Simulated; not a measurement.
# TePt (R-3m): reference runs

Aim: a first look at TePt with PBE, on the cell as given and on a disturbed one.

All numbers are computed with an electronic-structure code; they aren't measurements. Logs are shortened: lines on timing, memory, paths and dates and some standing lists are left out, and cuts for length are marked.

**1. Starting point**

Symmetry: R-3m, No. 166, trigonal system. The conventional cell has a = 3.963 Å, b = 3.963 Å, c = 19.983 Å, α = 90.00°, β = 90.00°, γ = 120.00°. Pt (site symmetry 3m) has 3 Te at 2.59 Å and 3 Pt at 2.72 Å as nearest neighbours. Te (site symmetry 3m) has 3 Pt at 2.59 Å as nearest neighbours.

**2. Single point, PBE**

Contents of input.yaml:

```yaml
crystal:
  lattice:
    - [1.9815661262, 1.1440577364, 6.6610334788]
    - [-1.9815661262, 1.1440577364, 6.6610334788]
    - [0.0, -2.2881154728, 6.6610334788]
  atoms:
    - { symbol: Pt, position: [0.1296666667, 0.1296666667, 0.1296666667] }
    - { symbol: Pt, position: [0.8703333333, 0.8703333333, 0.8703333333] }
    - { symbol: Te, position: [0.402, 0.402, 0.402] }
    - { symbol: Te, position: [0.598, 0.598, 0.598] }
kpoints:
  mp_grid: { grid: [8, 8, 8] }
scf:
  occupations: { method: fermi_dirac, width: 0.05 }
hamiltonian:
  xc: pbe
  pseudopotentials: { kind: all_electron, lapw: { basis_error: 0.001 } }
output:
  forces: true
  stress: true
  eigenvalues: true
  populations: true
```

Potentials or basis: all-electron LAPW, scalar-relativistic.

Started as:

```bash
$ dft run input.yaml --threads 2 --pin off --max-ram 6144MiB --backend cpu --events-out ev --progress --plain --runs-dir out
```

What it wrote:

```text
Warning: RAYON_NUM_THREADS=2 ignored (pool sized by the plan → 2); use --threads N
Pt: projections on atomic orbitals take those of the free atom 1s2 2s2 2p6 3s2 3p6 3d10 4s2 4p6 4d10 4f14 5s2 5p6 5d9 6s1, of charge +0.00 (hamiltonian.pseudopotentials.projection_atoms)
Te: projections on atomic orbitals take those of the free atom 1s2 2s2 2p6 3s2 3p6 3d10 4s2 4p6 4d10 5s2 5p4, of charge +0.00 (hamiltonian.pseudopotentials.projection_atoms)
LAPW: plane waves up to 9.030 Å⁻¹, error target 1.0e-3 eV per atom; small_component_spin mean_spin; Te in spheres of 1.285 Å, 24 of its electrons in bands, Dirac shells []; Pt in spheres of 1.307 Å, 42 of its electrons in bands, Dirac shells [] (how accurate: hamiltonian.pseudopotentials.lapw.basis_error, Limitations)
Engine: dft, aarch64-unknown-linux-gnu
Pseudopotentials: kind: all_electron
Pseudopotential: Pt, LAPW, valence charge 42, lapw/all_electron/scalar/gaussian/Pt, Koelling and Harmon's equation, gaussian nucleus
Pseudopotential: Te, LAPW, valence charge 24, lapw/all_electron/scalar/gaussian/Te, Koelling and Harmon's equation, gaussian nucleus
Functional definition: PBE
  parameter kappa = 0.804
  parameter beta = 0.06672455060314922
  exchange = pbe_x(kappa = kappa, mu = beta*pi^2/3)
  correlation = pbe_c(beta = beta)
Crystal: 4 atoms, lattice volume = 90.604 Å³
Basis set: ecut = 310.67607253096077 eV, 1117 PW (Γ), FFT grids on a1−a3, a2−a3, a3, exchange–correlation at level 2
Bands: 80, of which v1, the nominal top of the filled ones, is band 66 counted from 1 (65 counted from 0)
Symmetry: 12 space group operations
Space group: R-3m (ITA 166), of the structure as read, at distance tolerance 4.5e-5 Å
k-points: 65 of 512
Non-local potential: Pt, projectors of the file, none
Non-local potential: Te, projectors of the file, none
Initial density: superposition of atomic densities (chi_scale 0.1, normalization cell, long waves kept (reshape's long-wave potential 0.12 eV rms))
Initial wavefunctions: plane waves of lowest kinetic energy (no species holds an atomic orbital)
Functional: x = pbe(κ = 0.804, μ = 0.2195149727645171), c = pbe(β = 0.06672455060314922)
iter 1 solved again at ethr=2.96e-4 eV; its pass at ethr=1.00e-1 eV (dr2=3.91e-1 eV) is discarded
SCF iter   1: F=—  HF=-1371685.200241 eV  |F-HF|=—  |Δ(HF+E_count)|=         —  Δρ=2.53e-2  dr2=3.92e-1  ethr=2.96e-4  ⟨swp⟩=2.7  Hψ=32990  notcnv=0
preconditioner: auto → LDOS  [metal: Δε(μ)=0.008 eV  Ē_g=11.830 eV  σ=0.050 eV  W_gap=0.04  n_scr=36 (ndim 8)  ℏωp=22.1 eV  f_vac=0.114  D(μ)=2.20/eV (n_scr^D=16)  β→1.0]
SCF iter   2: F=—  HF=-1371684.960081 eV  |F-HF|=—  |Δ(HF+E_count)|=   2.40e-1  Δρ=8.71e-3  dr2=1.16e-1  ethr=2.96e-4  ⟨swp⟩=3.0  Hψ=16717  notcnv=0
iter 3 solved again at ethr=7.27e-6 eV; its pass at ethr=8.81e-5 eV (dr2=9.60e-3 eV) is discarded
SCF iter   3: F=—  HF=-1371684.687861 eV  |F-HF|=—  |Δ(HF+E_count)|=   2.72e-1  Δρ=3.30e-3  dr2=9.58e-3  ethr=7.27e-6  ⟨swp⟩=2.0  Hψ=26837  notcnv=0
SCF iter   4: F=—  HF=-1371684.665918 eV  |F-HF|=—  |Δ(HF+E_count)|=         —  Δρ=1.14e-3  dr2=6.66e-4  ethr=7.25e-6  ⟨swp⟩=2.0  Hψ=14573  notcnv=0
the basis was enlarged: its passes take 974.9 KiB over the memory plan, 2 of 2 planned eigensolver slots
SCF iter   5: F=—  HF=-1371684.665647 eV  |F-HF|=—  |Δ(HF+E_count)|=   2.71e-4  Δρ=3.00e-4  dr2=4.70e-5  ethr=5.04e-7  ⟨swp⟩=2.2  Hψ=14585  notcnv=0
SCF iter   6: F=—  HF=-1371684.665711 eV  |F-HF|=—  |Δ(HF+E_count)|=   6.38e-5  Δρ=6.33e-5  dr2=3.28e-6  ethr=3.56e-8  ⟨swp⟩=3.0  Hψ=15396  notcnv=0
SCF iter   7: F=—  HF=-1371684.665711 eV  |F-HF|=—  |Δ(HF+E_count)|=   4.21e-7  Δρ=1.71e-5  dr2=2.16e-7  ethr=2.48e-9  ⟨swp⟩=3.0  Hψ=15223  notcnv=0
SCF iter   8: F=-1371684.665711 eV  HF=-1371684.665711 eV  |F-HF|=3.26e-9  |Δ(HF+E_count)|=   2.03e-7  Δρ=5.15e-6  dr2=2.45e-8  ethr=1.63e-10  ⟨swp⟩=3.0  Hψ=15295  notcnv=0
SCF 1 converged in 8 iterations: F = -1371684.665711 eV  dr2 = 2.45e-8
SCF converged after 8 iterations
Free energy (F): -1371684.665711 eV
Harris-Foulkes:  -1371684.665711 eV  (|F-HF|=3.26e-9)
Internal energy: -1371684.648694 eV  (E = F + TS)
E sigma→0 (E₀):  -1371684.657202 eV
Entropy (-TS):   -0.017017 eV (-4.254 meV/atom)
Fermi energy:    17.937337 eV
--- Per-component energies (eV) ---
  E_band       = -9449.085167
  E_kinetic    = 1528296.514771
  E_xc         = -28972.888314
  E_electrostatic = -2871008.275152  (all electrons and nuclei)
  E_smearing   = -0.017017  (= −TS)
  E_closure    = 0.000000  (closes the sum)
  E_atoms      = -1371664.907237  (free atoms, spherical and without spin; not in F)
  Σ components = -1371684.665711   (vs F -1371684.665711, Δ=0.00e0)
  Basis errors (estimates in eV, not in F): energy 4.2e-4 per atom: plane waves 3.7e-4 (2.1e-4 summed), levels above the bands 3.3e-105, relativity 8.2e-8, radial functions 4.5e-5, core shells 6.3e-7; eigenvalues (radial functions only) 1.1e-6; not estimated: angular momenta, meshes, grids; target (lapw.basis_error) 1.0e-3; muffin-tin radii Te 1.285 Å, Pt 1.307 Å
--- Forces (eV/Å), atoms counted from 1 ---
  atom   1  Pt     0.00000000    -0.00000000     0.12773630
  atom   2  Pt     0.00000000     0.00000000    -0.12773630
  atom   3  Te     0.00000000     0.00000000    -0.38041206
  atom   4  Te    -0.00000000    -0.00000000     0.38041206
  max |Σ_I F_I| component: 1.11e-16 eV/Å
--- Stress (GPa, compression-positive) ---
        5.411778       0.000000      -0.000000
        0.000000       5.411778      -0.000000
       -0.000000      -0.000000       4.180580
  P = ⅓ Tr σ = 5.0014 GPa (50.014 kbar)
--- Band table (eV; the first three rows and the last of 65) ---
  k-point 0: bands = ["-285.3177", "-285.3177", "-285.3177", "-285.3177", "-285.2401", "-285.2401", "-285.2401", "-285.2401", "-285.2195", "-285.2195", "-142.0585", "-142.0585", "-92.1049", "-92.1049", "-92.1048", "-92.1048", "-92.0872", "-92.0871", "-80.4978", "-80.4764", "-49.0544", "-49.0529", "-49.0300", "-49.0300", "-49.0291", "-49.0291", "-49.0252", "-49.0244", "-48.9753", "-48.9753", "-48.9747", "-48.9747", "-48.9317", "-48.9312", "-34.8459", "-34.8459", "-34.7164", "-34.7164", "-34.6786", "-34.5771", "-19.4493", "-19.4493", "-19.4452", "-19.4452", "-19.4243", "-19.4243", "-19.4221", "-19.4221", "-19.4167", "-19.4149", "4.5890", "6.1401", "11.1166", "12.4197", "12.4197", "13.0911", "13.0911", "13.5253", "14.8676", "14.8676", "15.9251", "15.9251", "16.1664", "18.6157", "18.6157", "18.7756", "19.2256", "20.7928", "20.7928", "22.5734", "24.0160", "24.3186", "24.3186", "25.8803", "26.0550", "26.0550", "26.7478", "28.7277", "28.7277", "29.0676"]
  k-point 1: bands = ["-285.3177", "-285.3177", "-285.3177", "-285.3177", "-285.2401", "-285.2401", "-285.2401", "-285.2401", "-285.2195", "-285.2195", "-142.0585", "-142.0585", "-92.1049", "-92.1049", "-92.1049", "-92.1048", "-92.0872", "-92.0871", "-80.4970", "-80.4771", "-49.0543", "-49.0530", "-49.0301", "-49.0300", "-49.0291", "-49.0291", "-49.0252", "-49.0244", "-48.9753", "-48.9753", "-48.9747", "-48.9747", "-48.9317", "-48.9313", "-34.8483", "-34.8460", "-34.7340", "-34.7144", "-34.6616", "-34.5775", "-19.4493", "-19.4489", "-19.4454", "-19.4447", "-19.4246", "-19.4243", "-19.4222", "-19.4216", "-19.4164", "-19.4144", "4.7494", "6.1956", "11.2790", "12.4543", "12.4949", "12.8824", "13.2937", "13.5861", "14.4903", "14.6352", "15.8985", "15.9446", "16.2348", "17.3462", "18.5260", "19.0516", "19.6630", "20.1805", "20.3734", "23.2120", "23.5846", "24.2307", "24.7366", "25.1056", "26.2285", "26.5425", "27.8768", "28.1982", "28.6930", "29.4585"]
  k-point 2: bands = ["-285.3177", "-285.3177", "-285.3177", "-285.3177", "-285.2401", "-285.2401", "-285.2401", "-285.2401", "-285.2195", "-285.2195", "-142.0585", "-142.0585", "-92.1049", "-92.1049", "-92.1049", "-92.1048", "-92.0871", "-92.0871", "-80.4950", "-80.4791", "-49.0542", "-49.0531", "-49.0302", "-49.0300", "-49.0291", "-49.0290", "-49.0251", "-49.0245", "-48.9753", "-48.9753", "-48.9748", "-48.9747", "-48.9316", "-48.9313", "-34.8537", "-34.8459", "-34.7597", "-34.7096", "-34.6366", "-34.5791", "-19.4494", "-19.4479", "-19.4460", "-19.4435", "-19.4256", "-19.4244", "-19.4225", "-19.4206", "-19.4155", "-19.4135", "5.1789", "6.3504", "11.5616", "12.0678", "12.5907", "13.0599", "13.5935", "13.8272", "14.2085", "14.4049", "15.6446", "15.7860", "16.0646", "16.2957", "17.3880", "18.2481", "19.1653", "19.6157", "21.2068", "22.3516", "23.3152", "24.6855", "25.5542", "25.9624", "26.1159", "27.4563", "28.1210", "28.7427", "29.2854", "29.9002"]
  k-point 64: bands = ["-285.3177", "-285.3177", "-285.3177", "-285.3177", "-285.2401", "-285.2401", "-285.2401", "-285.2401", "-285.2195", "-285.2195", "-142.0585", "-142.0585", "-92.1049", "-92.1049", "-92.1048", "-92.1048", "-92.0872", "-92.0871", "-80.4978", "-80.4764", "-49.0544", "-49.0529", "-49.0300", "-49.0300", "-49.0291", "-49.0291", "-49.0252", "-49.0244", "-48.9753", "-48.9753", "-48.9747", "-48.9747", "-48.9317", "-48.9312", "-34.8459", "-34.8459", "-34.7164", "-34.7164", "-34.6786", "-34.5771", "-19.4493", "-19.4493", "-19.4451", "-19.4451", "-19.4247", "-19.4247", "-19.4216", "-19.4216", "-19.4174", "-19.4142", "5.1661", "5.2800", "12.4441", "12.4470", "12.4470", "13.0299", "13.0299", "13.0859", "14.8823", "14.8823", "15.9418", "15.9418", "16.2172", "16.3059", "19.1820", "19.1820", "19.8879", "19.8879", "21.4560", "22.5261", "22.7374", "24.7453", "24.7453", "26.3119", "26.3119", "27.1601", "27.9853", "28.1806", "28.1806", "29.3729"]
--- Löwdin populations: 4 sites ---
  site symbol       q [e]
     0     Pt     77.8765
     1     Pt     77.8765
     2     Te     51.9162
     3     Te     51.9162
  spilling = 0.001595 (of n_electrons = 260.000000)
```

It took 69 s on 2 threads of Arm Neoverse V2, shared host; peak memory 1.1 GiB.

Results:

```
Free energy            : -1371684.6657 eV
Pressure               : 5.0 GPa
Largest force          : 0.380 eV/Å
Band gap on the k mesh : none (metal or under the smearing width)
```

Forces in eV/Å, atoms in the order of the input:
```
Pt   0.000  0.000  0.128
Pt   0.000  0.000 -0.128
Te   0.000  0.000 -0.380
Te   0.000  0.000  0.380
```

The run has no spin-orbit coupling, so splittings on Pt, Te are missing.

(Part 1 of 2 ends here.)
